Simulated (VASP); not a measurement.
# CsBr: forms and broadenings of the independent-particle spectrum

CsBr, Pm-3m (no. 221), 2 atoms in the cell. PBE, independent-particle dielectric function; PAW potentials Cs_sv, Br (PBE set).

## Input

INCAR.step1:
```
EDIFF = 1E-8
ENCUT = 260
ISMEAR = 0
KPAR = 4
LASPH = True
LCHARG = False
LEPSILON = True
LWAVE = False
PREC = Accurate
SIGMA = 0.02
```

INCAR.step2, as INCAR.step1 but for:
```
- LEPSILON = True
- LWAVE = False
+ LWAVE = True
+ NBANDS = 40
```

INCAR.step3:
```
ALGO = None
CSHIFT = 0.1
EDIFF = 1E-7
ENCUT = 260
ISMEAR = 0
ISTART = 1
KPAR = 4
LASPH = True
LCHARG = False
LOPTICS = True
LWAVE = False
NBANDS = 40
NEDOS = 2000
NELM = 1
PREC = Accurate
SIGMA = 0.02
```

INCAR.step4, as INCAR.step3 but for:
```
+ LNABLA = True
```

INCAR.step5, as INCAR.step4 but for:
```
- LNABLA = True
+ IPEAD = 2
+ LPEAD = True
```

INCAR.step6, as INCAR.step5 but for:
```
- IPEAD = 2
+ IPEAD = 1
```

INCAR.step7 changes the same tag again: IPEAD = 4.

INCAR.step8, as INCAR.step7 but for:
```
- CSHIFT = 0.1
- IPEAD = 4
- LPEAD = True
+ CSHIFT = 0.5
```

INCAR.step9, as INCAR.step8 but for:
```
- CSHIFT = 0.5
+ CSHIFT = 0.03
```

INCAR.step10 changes the same tag again: CSHIFT = 0.01.

INCAR.step11, as INCAR.step10 but for:
```
- CSHIFT = 0.01
- ISMEAR = 0
+ CSHIFT = 0.1
+ ISMEAR = -5
```

INCAR.step12, as INCAR.step11 but for:
```
- ISMEAR = -5
- SIGMA = 0.02
+ ISMEAR = 0
+ SIGMA = 0.2
```

INCAR.step13, as INCAR.step12 but for:
```
- SIGMA = 0.2
+ OMEGAMAX = 12
+ SIGMA = 0.02
```

INCAR.step14, as INCAR.step13 but for:
```
- OMEGAMAX = 12
+ OMEGAMAX = 60
```

KPOINTS:
```
k-points
0
Gamma
  10 10 10
```

POSCAR:
```
CsBr
1.0
    4.3256222200      0.0000000000      0.0000000000
    0.0000000000      4.3256222200      0.0000000000
    0.0000000000      0.0000000000      4.3256222200
Cs Br
1 1
Direct
    0.0000000000      0.0000000000      0.0000000000
    0.5000000000      0.5000000000      0.5000000000
```

Commands (each step's output is kept before the next begins):
```
cat potpaw_PBE.64/Cs_sv/POTCAR potpaw_PBE.64/Br/POTCAR > POTCAR
cp INCAR.step1 INCAR
mpirun -np 4 vasp_std > vasp.out
rm WAVECAR CHG
cp INCAR.step2 INCAR
mpirun -np 4 vasp_std > vasp.out
cp INCAR.step3 INCAR
mpirun -np 4 vasp_std > vasp.out
cp INCAR.step4 INCAR
mpirun -np 4 vasp_std > vasp.out
cp INCAR.step5 INCAR
mpirun -np 4 vasp_std > vasp.out
cp INCAR.step6 INCAR
mpirun -np 4 vasp_std > vasp.out
cp INCAR.step7 INCAR
mpirun -np 4 vasp_std > vasp.out
cp INCAR.step8 INCAR
mpirun -np 4 vasp_std > vasp.out
cp INCAR.step9 INCAR
mpirun -np 4 vasp_std > vasp.out
cp INCAR.step10 INCAR
mpirun -np 4 vasp_std > vasp.out
cp INCAR.step11 INCAR
mpirun -np 4 vasp_std > vasp.out
cp INCAR.step12 INCAR
mpirun -np 4 vasp_std > vasp.out
cp INCAR.step13 INCAR
mpirun -np 4 vasp_std > vasp.out
cp INCAR.step14 INCAR
mpirun -np 4 vasp_std > vasp.out
```

## Result

- Direct gap on the mesh (eV): 4.42
- Gap on the mesh (eV): 4.41
- Bands: 40

One ground state, settings moved in the last step alone:

| Settings | ε at zero frequency | Mean energy of the absorption, weighted by Im ε (eV) | Time (s) |
|---|---|---|---|
| longitudinal form, CSHIFT 0.1 | 3.29 | 8.04 | 3 |
| transversal form (LNABLA) | 3.33 | 8.05 | 3 |
| finite differences (LPEAD), order 2 | 3.29 | 8.04 | 5 |
| finite differences (LPEAD), order 1 | 3.27 | 8.06 | 4 |
| finite differences (LPEAD), order 4 | 3.29 | 8.04 | 6 |
| CSHIFT 0.5 | 3.29 | 8.03 | 3 |
| CSHIFT 0.03 | 3.29 | 8.08 | 3 |
| CSHIFT 0.01 | 3.29 | 8.08 | 3 |
| tetrahedron method | 3.29 | 8.04 | 3 |
| SIGMA 0.2 | 3.29 | 8.04 | 4 |
| OMEGAMAX 12, which cuts the spectrum short | 2.55 | 7.93 | 3 |
| OMEGAMAX 60 | 3.29 | 8.04 | 3 |

The mean energy covers the spectrum up to 12 eV.

On the same mesh, density-functional perturbation theory with local fields gives ε = 3.01.

Limits: Spin-orbit coupling is left out, which can matter with atoms this heavy.

VASP 6.6.1 took 123 s on 4 cores (Intel Xeon Platinum 8259CL @ 2.50GHz (Skylake/Cascade Lake)), a shared host.
